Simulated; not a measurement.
A run of the program:

Contents of input.yaml:

```yaml
crystal:
  lattice:
    - [-1.8358357573, 1.8358357573, 8.0064421533]
    - [1.8358357573, -1.8358357573, 8.0064421533]
    - [1.8358357573, 1.8358357573, -8.0064421533]
  atoms:
    - { symbol: Cs, position: [0.0, 0.0, 0.0] }
    - { symbol: As, position: [0.34436788, 0.34436788, 0.0] }
    - { symbol: As, position: [0.65563212, 0.65563212, 0.0] }
    - { symbol: Fe, position: [0.25, 0.75, 0.5], spin: 3.0 }
    - { symbol: Fe, position: [0.75, 0.25, 0.5], spin: 3.0 }
hamiltonian:
  xc: pbesol
  pseudopotentials: { kind: paw }
magnetization:
  spin_polarized: true
kpoints:
  mp_grid: { grid: [7, 7, 7] }
  band_path:
    path:
      - [[0.0, 0.0, 0.0], [-0.5, 0.5, 0.0], [-0.5, 0.5, -0.0262880585], [-0.2631440293, 0.2631440293, -0.2631440293], [0.0, 0.0, 0.0], [0.5, 0.5, -0.5], [0.2631440293, 0.7368559707, -0.7368559707], [0.0, 0.5, -0.5], [-0.25, 0.75, -0.25], [0.0262880585, 0.9737119415, -0.5], [0.5, 0.5, -0.5]]
      - [[-0.5, 0.5, 0.0], [-0.25, 0.75, -0.25]]
    npoints: 14
scf:
  occupations: { method: fermi_dirac, width: 0.05 }
  n_extra_bands: 12
output:
  forces: true
  stress: true
  eigenvalues: true
  fatbands: false
```

Potentials or basis: built-in PAW.

Launch:

```bash
$ dft run input.yaml --threads 2 --pin off --max-ram 5632MiB --backend cpu --events-out ev --progress --plain --runs-dir out
```

Hardware: 2 threads of Arm Neoverse V2 (shared host).

Estimate the wall time of this run.

Run time: 34 s on 2 threads of Arm Neoverse V2 (shared host), peak memory 0.89 GiB. Counts: scf iterations 16, plane waves 2127, k points 40, bands 48.
